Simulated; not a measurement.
InGaAs2:

```xyz
4
Lattice="2.1144 1.2208 6.9005 -2.1144 1.2208 6.9005 0.0000 -2.4415 6.9005" Properties=species:S:1:pos:R:3 pbc="T T T"
In    0.0000    0.0000   12.9355
As    0.0000    0.0000   10.2598
As    0.0000    0.0000    0.0983
Ga    0.0000    0.0000    2.5833
```

The cell comes from a database or a generator and needn't be the stable form of this composition.

| Property | Result |
| --- | --- |
| Program | unnamed code |
| Task | relaxation of cell and atoms |
| Functional | PBEsol |
| Dispersion | D4 |
| Potentials or basis | built-in PAW |
| Cutoff | 420 eV (not typed: the program's choice for these potentials) |
| k mesh | 7 × 7 × 7 |
| Occupations | fermi-dirac, width 0.05 eV |
| Spin | no spin polarisation |

At the start: volume 26.72 Å³/atom.

Where does the relaxation end?

It ends after 7 steps and the volume is 24.89 Å³/atom (-6.8 %); space group R3m (No. 160, to 0.05 Å).

The path:
```
step  energy change (eV)  largest force (eV/Å)  volume (Å³)
   1              0.0000                0.0351       106.87
   2             -0.0824                0.3402        97.99
   3             -0.0943                0.1055        99.68
   4             -0.0953                0.0057        99.64
   5             -0.0940                0.0058        99.64
   6             -0.0940                0.0009        99.57
   7             -0.0940                0.0009        99.57
```

Final structure:
```yaml
crystal:
  lattice:
    - [2.06197, 1.19048, 6.76041]
    - [-2.06197, 1.19048, 6.76041]
    - [0.00000, -2.38096, 6.76041]
  atoms:
    - { symbol: In, position: [0.62418, 0.62418, 0.62418] }
    - { symbol: As, position: [0.49527, 0.49527, 0.49527] }
    - { symbol: As, position: [0.00538, 0.00538, 0.00538] }
    - { symbol: Ga, position: [0.12518, 0.12518, 0.12518] }
```

Caveat: the plane-wave basis is chosen anew once the cell has moved, so the energies of steps on either side of that aren't comparable; pairwise dispersion overbinds metals, which lowers pressure and volume; the PAW data sets come from PBE, with cores solved anew for the run's functional, which leaves a small shift of forces and pressure.

Cost: the PBEsol+D4 cell relaxation behind this (4 atoms in its input) took 54 s of wall time on 2 threads of Arm Neoverse V2, with a peak memory of 0.47 GiB. The command was `dft run input.yaml --threads 2 --pin off --max-ram 5632MiB --backend cpu --events-out ev --progress --plain --runs-dir out`. The host was shared, so the time is rough. The program was a development build.
